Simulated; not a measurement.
## V₃Si, space group Im-3m: a conversion between chain and input file, step by step

With the program's Python interface.

Contents of `POSCAR`:
```text
V3Si
1.0
  -2.46098600    2.46098600    2.46098600
   2.46098600   -2.46098600    2.46098600
   2.46098600    2.46098600   -2.46098600
V Si
3 1
Direct
   0.50000000    0.50000000    0.00000000
   0.50000000    0.00000000    0.50000000
   0.00000000    0.50000000    0.50000000
   0.00000000    0.00000000    0.00000000
```

Typed at the interpreter:
```pycon
>>> import dft as az
>>> from ase.io import read
>>> atoms = read("POSCAR", format="vasp")
>>> structure = az.Crystal.from_ase(atoms).moments(V=1.5)
>>> job = (
...     structure.calculation()
...     .functional("PBEsol")
...     .pseudopotentials("paw")
...     .basis(550)
...     .kpoints(6, 6, 6)
...     .occupations("Fermi-Dirac", width=0.15)
...     .spin("collinear")  # spin-polarised run
...     .density_of_states(projected=True, energy_step=0.02)  # states per eV and cell
... )
>>> print(job.to_yaml(atoms="all"))
crystal:
  lattice:
    - [-2.460986, 2.460986, 2.460986]
    - [2.460986, -2.460986, 2.460986]
    - [2.460986, 2.460986, -2.460986]
  atoms:
    - { symbol: V, position: [0.5, 0.5, 0.0] }
    - { symbol: V, position: [0.5, 0.0, 0.5] }
    - { symbol: V, position: [0.0, 0.5, 0.5] }
    - { symbol: Si, position: [0.0, 0.0, 0.0] }
basis:
  ecutwfc: 550.0
kpoints:
  mp_grid:
    grid: [6, 6, 6]
hamiltonian:
  xc: pbesol
  pseudopotentials:
    kind: paw
magnetization:
  spin_polarized: true
  per_species:
    V: 1.5
scf:
  occupations:
    method: fermi_dirac
    width: 0.15
output:
  dos:
    de: 0.02
    projected: true
```

The input is only written out: it wasn't run, and its settings aren't tested. The structure comes from a database and needn't be a stable phase.

Time and hardware: the run behind this (4 atoms in its input) took 0.9 s of wall time on one thread of Arm Neoverse V1. The host was shared, and the program was a development build.
